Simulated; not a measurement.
# Pressure against volume: YbZn

```cif
data_structure
_symmetry_space_group_name_H-M 'Pm-3m'
_symmetry_Int_Tables_number 221
_cell_length_a 3.6118
_cell_length_b 3.6118
_cell_length_c 3.6118
_cell_angle_alpha 90.000
_cell_angle_beta 90.000
_cell_angle_gamma 90.000
_cell_volume 47.12
loop_
_atom_site_label
_atom_site_type_symbol
_atom_site_symmetry_multiplicity
_atom_site_Wyckoff_symbol
_atom_site_fract_x
_atom_site_fract_y
_atom_site_fract_z
_atom_site_occupancy
Yb1 Yb 1 a 0.00000 0.00000 0.00000 1
Zn1 Zn 1 b 0.50000 0.50000 0.50000 1
```

The runs use the primitive cell with vectors (3.612, 0.000, 0.000), (0.000, 3.612, 0.000), (0.000, 0.000, 3.612) Å, to which the k mesh refers.

The cell is the one relaxed in the Materials Project (mp-1703), not relaxed further here; entries there can be hypothetical.

Semilocal functionals without a Hubbard term describe localised f shells poorly; where the shell is localised, the real material differs.

Spin–orbit coupling is left out, though it moves levels of the heavy atoms by tenths of an eV or more.

Levels of theory: DFT, r2SCAN, all-electron LAPW, scalar-relativistic; DFT, r2SCAN, PAW with the program's default frozen-core files, scalar-relativistic.

For LAPW: a Γ-centred 9×9×9 k mesh, Fermi–Dirac smearing of 0.05 eV, basis error target 0.5 meV/atom, no spin polarisation. PAW takes a cutoff of 500 eV at this cell (files made with PBE, cores remade for this functional). The runs share mesh, smearing and spin set-up. Plane-wave (PAW) pressures include the program's estimate of the Pulay term.

The cell above is scaled evenly, with fractional coordinates and shape held.

```csv
V/V(cell),V (Å³/atom),"P, LAPW (GPa)","P, PAW (GPa)"
0.9500,22.380,-0.24,-0.25
0.9750,22.969,-1.41,-1.42
1.0000,23.558,-2.42,-2.43
1.0250,24.147,-3.30,-3.31
1.0500,24.735,-4.06,-4.07
```

Cost: 10 timed runs behind this (inputs of 2 atoms) took 10 to 30 s of wall time each (median 22 s), on one thread (processor not recorded). The program was a development build.
